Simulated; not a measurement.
Computed with an electronic-structure code, DFT PBE, scalar-relativistic, plane waves, PAW. Settings: cutoff 420 eV, Γ-centred meshes spaced at most about 0.3 Å⁻¹, and about 0.25 Å⁻¹ or finer for metals (2π included), Gaussian smearing. Spin is collinear.

All energies are static (0 K, no zero-point motion).

Two forms of MnPt were relaxed alike.

A. (parallel moments up to 3.9 μB)

```xyz
2
Lattice="2.9367 0.0000 0.0000 0.0000 2.9367 0.0000 0.0000 0.0000 3.5088" Properties=species:S:1:pos:R:3 pbc="T T T"
Mn    0.0000    0.0000    0.0000
Pt    1.4684    1.4684    1.7544
```

B. (parallel moments up to 3.9 μB)

```xyz
2
Lattice="3.2072 0.0000 0.0000 0.0000 3.2072 0.0000 0.0000 0.0000 2.9569" Properties=species:S:1:pos:R:3 pbc="T T T"
Mn    1.6036    1.6036    0.0000
Pt    0.0000    0.0000    1.4785
```

Question: Which is lower in energy, and by how much?

Answer: A is lower, by 19 meV/atom. A has the tetragonally distorted caesium chloride type, space group P4/mmm (No. 123), 15.1 Å³/atom and no gap on its mesh; B has the tetragonally distorted caesium chloride type, space group P4/mmm (No. 123), 15.2 Å³/atom and no gap. Counting all near atoms (those within 1.25 times the shortest distance at each site), A has Mn 12, Pt 12 and B has Mn 14, Pt 14. Origin: A, reached from a cell as deposited in COD, among other starts; B, invented. Shaken at random and relaxed again, A came back. Checks on A: no imaginary mode at Γ (other wave vectors untested).

The k mesh leaves some 4 meV/atom of noise in the energy of each metallic cell. These runs have no spin–orbit coupling, which can matter for Pt. Another magnetic order may lie lower. Cells without such a test can be saddle points.
